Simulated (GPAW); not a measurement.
Crystal: Al3Pd2.

```
Pd Al
1.0
     4.21215    0.00000    0.00000
    -2.10608    3.64783    0.00000
     0.00000    0.00000    5.17238
Pd Al
2 3
Direct
  0.66667 0.33333 0.84313
  0.33333 0.66667 0.15687
  0.66667 0.33333 0.35507
  0.33333 0.66667 0.64493
  0.00000 0.00000 0.00000
```

The cell comes from a database or a generator and needn't be the stable form of this composition.

Base run:

| Property | Result |
| --- | --- |
| Program | GPAW 26.7.0 |
| Functional | PBEsol |
| Potentials or basis | PAW data sets generated in the run's folder for this functional |
| Cutoff | 600 eV |
| Basis | pw |
| k mesh | 6 × 6 × 4 |
| Occupations | fermi-dirac, width 0.05 eV |
| Spin | no spin polarisation |

Its results: pressure -0.5 GPa; largest force 0.037 eV/Å.

Question: The run is repeated on the same cell with these changes: functional from PBEsol to LDA; potentials or basis from PAW data sets generated in the run's folder for this functional to the program's PAW data sets (release 1.2.1) made for this functional. What comes out?

Answer: Pressure -4.1 GPa; largest force 0.064 eV/Å.

Wall-clock times with 5 atoms in the input: LDA band structure, 4.4 min; PBEsol band structure, 4.5 min. They ran on one thread of Arm Neoverse V1. Each time covers all that its run computed. The hosts were shared with other jobs, which can slow a run.
